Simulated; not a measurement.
## CsAu under changes of volume

One of the cells (38.600 Å³/atom); the others are scaled copies at fixed shape and fractional positions:

```
Au Cs
1.0
     4.25800    0.00000    0.00000
     0.00000    4.25800    0.00000
     0.00000    0.00000    4.25800
Au Cs
1 1
Direct
  0.00000 0.00000 0.00000
  0.50000 0.50000 0.50000
```

| Property | Result |
| --- | --- |
| Program | unnamed code |
| Functional | LDA |
| Potentials or basis | built-in PAW |
| Cutoff | 420 eV (not typed: the program's choice for these potentials) |
| k mesh | 5 × 5 × 5 |
| Occupations | fermi-dirac, width 0.05 eV |
| Spin | no spin polarisation |

```tsv
volume (Å³/atom)	energy over the lowest point (meV/atom)	pressure (GPa)	gap on the mesh (eV)
36.284	0.00	-1.6	2.12
37.056	8.09	-1.8	2.10
37.828	17.28	-2.0	2.09
38.600	?	?	?
39.372	38.31	-2.3	2.06
40.144	49.92	-2.5	2.04
40.916	62.09	-2.6	2.03
```

Q: What does the run at 38.600 Å³/atom give?

A: Energy over the lowest point 27.39 meV/atom; pressure -2.2 GPa; gap on the mesh 2.07 eV.

Worked out: A Birch-Murnaghan fit of order 3 (a polynomial in V^(-2/3)) to the other rows has no minimum within the range. It gives 27.40 meV/atom at 38.600 Å³/atom, against the run's 27.39, and -dE/dV = -2.2 GPa, against -2.2. A straight line through the other rows of the gap, of slope -0.749 eV per unit of ln V, gives 2.07 eV, against the run's 2.07.

Energies are extrapolated to zero smearing.

Caveats: odd divisions of the mesh miss points on the zone boundary, where band edges often lie, so the gap on the mesh can be too wide; spin-orbit coupling is left out, which moves the levels of the heavy elements; the PAW data sets come from PBE, with cores solved anew for the run's functional, which leaves a small shift of forces and pressure.

A mesh can miss the band edges.

Timing: 7 timed runs behind this (LDA single point; inputs of 2 atoms) needed 1.1 to 1.7 s of wall time each (median 1.4 s), on one thread of Intel Xeon at 2.3 GHz. Launch command: `dft run input.yaml --threads 1 --pin off --max-ram 3584MiB --backend cpu --events-out ev --progress --plain --runs-dir out`. The hosts were shared, so the times are rough. The program was a development build.
